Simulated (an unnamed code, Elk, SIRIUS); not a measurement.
**Fitting the PBEsol energy curve of ZnSe**

Symmetry: F-43m, No. 216, cubic system. Conventional cell: a = 5.668 Å, b = 5.668 Å, c = 5.668 Å, α = 90.00°, β = 90.00°, γ = 90.00°. Around Se (site symmetry -43m) lie 4 Zn at 2.45 Å. Around Zn (site symmetry -43m) lie 4 Se at 2.45 Å.

The cell was scaled at fixed shape and fractions and run with Elk, all-electron APW+lo, large basis; PBEsol, k mesh 8 × 8 × 8 on the cell of 2 atoms, fermi-dirac occupations of 0.05 eV, no spin polarisation, no spin-orbit coupling. Energies are those that the program minimises, any entropy of the smearing included.

```tsv
V (Å³/atom)	energy over the lowest row (meV/atom)
21.3912	9.135
21.8463	2.468
22.3015	0.000
22.7566	1.394
23.2117	6.224
23.6669	?
24.1220	24.631
```

Q: Fit the third-order Birch-Murnaghan form, give V0, B0 and B′, and predict the energy left open.

A: With y = (V0/V)^(2/3), E = E0 + (9 V0 B0/16) [(y - 1)³ B′ + (y - 1)² (6 - 4y)]. Least squares through the rows shown give V0 = 22.3552 Å³/atom, E0 = -0.009 meV, B0 = 65.05 GPa (1 eV/Å³ = 160.218 GPa) and B′ = 4.53, with a largest miss of 0.023 meV. At V = 23.6669 the form with these constants gives 14.056 meV; the run gave 14.082 meV an atom. Other set-ups at this level, from all their volumes (Å³/atom, GPa): unnamed code, all-electron LAPW, scalar-relativistic: V0 22.352, B0 65.09; SIRIUS, PseudoDojo 0.4.1 PBEsol standard (scalar relativistic): V0 22.334, B0 65.16. Measured volume: 22.77 Å³/atom at 300 K (a printed reference work), so the fit lies -1.8 % from it. The runs are for a static lattice.

Wall times with 2 atoms in the input: PBEsol equation of state in the unnamed code, 3 min on one thread of Intel Xeon at 2.5 GHz (Skylake/Cascade Lake). The hosts were shared, and the unnamed code was a development build.
